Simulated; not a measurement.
**Ba on a Mg site in MgS**

Level of theory: DFT PBE, scalar-relativistic, plane waves, PAW. Run with 420 eV cutoff, 2×2×2 k-mesh, shifted by half a step, Gaussian smearing of 0.01 eV, collinear spin in charge +1, -1 alone.

Host crystal, relaxed:

```cif
data_structure
_symmetry_space_group_name_H-M 'P 1'
_symmetry_Int_Tables_number 1
_cell_length_a 3.6980
_cell_length_b 3.6980
_cell_length_c 3.6980
_cell_angle_alpha 60.000
_cell_angle_beta 60.000
_cell_angle_gamma 60.000
_cell_volume 35.76
loop_
_atom_site_label
_atom_site_type_symbol
_atom_site_fract_x
_atom_site_fract_y
_atom_site_fract_z
_atom_site_occupancy
Mg1 Mg 0.00000 0.00000 0.00000 1
S1 S 0.50000 0.50000 0.50000 1
```

Supercell of 32 atoms, rows in host cell vectors: -3 1 1; 1 1 -3; 1 -3 1. Atoms relax at the host's cell, keeping the symmetry that the supercell leaves at the site. The cell is small, so energies carry finite-size errors of tenths of an eV. The host's Kohn–Sham gap is 2.76 eV. Atoms are taken from and returned to the elements' standard states. Charged cells are corrected for image charges with the computed static dielectric tensor (mean 16.4) and aligned with the host's potential at far atoms (alignment terms reach 0.65 eV; the program doubts the alignment in some charges, where it is up to 0.65 eV). No band-filling term is added, and the Fermi level counts from the host's valence band top.

Spin-orbit coupling is left out, which matters for the bands and energies of heavy elements.

Defect: Ba on a Mg site at (0.000, 0.000, 0.000) of the host cell.

(1) What is the formation energy of the neutral defect?

(2) Does the neutral defect carry a moment, and how do its surroundings relax?

(3) Charges +1, 0, -1 were computed. Which is stable where in the gap?

## Answers

(1) 0.75 eV.

(2) The neutral run had no spin polarisation, so a moment wasn't tested. The nearest neighbours before are 6 S at 2.62 Å; after relaxation the atoms near the site are 6 S at 2.84 Å; the largest move is 0.22 Å.

(3) Among the charges computed the stable one is 0 at the valence band top and stays so across the gap. In charge +1, -1 the extra carrier would gain by moving to a band edge of the host, so it isn't bound in the gap. In charge +1, -1 the cell has partly filled bands: a level of the defect may be part filled, the carrier may sit in the host's bands, or levels may cross between the k points, so transitions that involve it are doubtful. Without the alignment that the program doubts, the level (+1/0) would lie at 0.07 eV, inside the gap, so these runs don't decide whether the defect changes charge there. Levels between neighbouring charges: (+1/0) -0.46 eV, (0/-1) 3.42 eV.

Timing: 7 of the runs behind this needed 3.5 to 25 s of wall time each (median 19 s), on 1 to 10 threads of various Arm Neoverse and Intel Xeon processors (where recorded). Among them: PBE single point, 6.3 s on 4 threads; PBE relaxation (3 runs), 19 to 25 s each on 4 threads. Launch command of the longest: `dft run input.yaml --threads 4 --pin off --max-ram 6144MiB --backend cpu --events-out ev --progress --plain --runs-dir out`. The times give a sense of scale, and aren't a controlled comparison. Some machines were shared, so the times are rough. The program was a development build.
